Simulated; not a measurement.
The system is TiZn3.

```
CELL_PARAMETERS angstrom
3.88083 0.00000 0.00000
0.00000 3.88083 0.00000
0.00000 0.00000 3.88083
ATOMIC_POSITIONS crystal
Zn 0.50000 0.00000 0.50000
Zn 0.50000 0.50000 0.00000
Zn 0.00000 0.50000 0.50000
Ti 0.00000 0.00000 0.00000
```

The cell comes from a database or a generator and needn't be the stable form of this composition.

Base run:

* Program: an electronic-structure code
* Functional: PBE
* Potentials or basis: built-in PAW
* Cutoff: 420 eV (not typed: the program's choice for these potentials)
* k mesh: 5 × 5 × 5
* Occupations: fermi-dirac, width 0.05 eV
* Spin: no spin polarisation
* Hubbard terms: Ti d U = 3 eV

Its results: band gap on the k mesh none (metal or under the smearing width); pressure 4.8 GPa.

Q: The run is repeated on the same cell with these changes: hubbard terms from Ti d U = 3 eV to Ti d U = 5 eV. What comes out?

A: Band gap on the k mesh none (metal or under the smearing width); pressure 7.9 GPa.

Caveats: U without spin polarisation on a metal has little footing; the U is typed as a test and isn't derived for this compound.

Time and hardware: of two timed runs behind this (PBE+U single point; inputs of 4 atoms), the shorter took 1.2 s of wall time and the longer 5.4 s, on 2 threads of Arm Neoverse V2. The hosts were shared, so the times are rough. The program was a development build.
